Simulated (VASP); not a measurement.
VS2 under changes of volume

One of the cells (18.677 Å³/atom); the others are scaled copies at fixed shape and fractional positions:

```
V S
1.0
     3.29132    0.00000    0.00000
    -1.64566    2.85037    0.00000
     0.00000    0.00000    5.97236
V S
1 2
Cartesian
  0.0000 0.0000 0.0000
  0.0000 1.9002 1.4296
  1.6457 0.9501 4.5427
```

The cell is a database's computed one.

* Program: VASP 6.6.1
* Functional: PBE
* Potentials or basis: VASP PAW PBE potentials, release 64 (V_sv, S)
* Cutoff: 520 eV
* k mesh: 9 × 9 × 5
* Occupations: fermi-dirac, width 0.05 eV
* Spin: collinear spin, ferromagnetic start
* Starting moments: [2.0, 0.0, 0.0] μB

```csv
volume (Å³/atom),energy over the lowest point (meV/atom),pressure (GPa),moment (μB per cell),largest force (eV/Å)
17.212,?,?,?,?
17.578,5.48,3.4,0.58,0.693
17.944,0.00,1.2,0.65,0.419
18.677,2.84,-2.6,0.75,0.079
19.043,10.37,-4.2,0.79,0.303
19.409,21.44,-5.6,0.83,0.512
```

Question: What does the run at 17.212 Å³/atom give?

Answer: Energy over the lowest point 16.25 meV/atom; pressure 5.8 GPa; moment 0.51 μB per cell; largest force 0.986 eV/Å.

Worked out: A Birch-Murnaghan fit of order 3 (a polynomial in V^(-2/3)) to the other rows has its minimum at 18.19 Å³/atom with B0 = V·E''(V) = 97 GPa and B' = 3.7 at fixed shape and positions, which overstates the stiffness. It gives 16.19 meV/atom at 17.212 Å³/atom, against the run's 16.25, and -dE/dV = 5.9 GPa, against 5.8. A parabola through the other rows of the moment, of slope 0.201 μB per Å³/atom there, extrapolates to 0.51 μB, against the run's 0.51.

Energies are extrapolated to zero smearing.

Caveats: this functional lacks dispersion, which binds the layers, so the pressure and a relaxed spacing across them are unreliable.

Cost: 6 timed runs behind this (PBE equation of state; inputs of 3 atoms) needed 2 to 3.2 min of wall time each (median 2.1 min), on one MPI rank of Intel Xeon Platinum 8488C (Sapphire Rapids). Launch command: `mpirun -np 1 vasp_std > vasp.out`. The hosts were shared with other jobs.
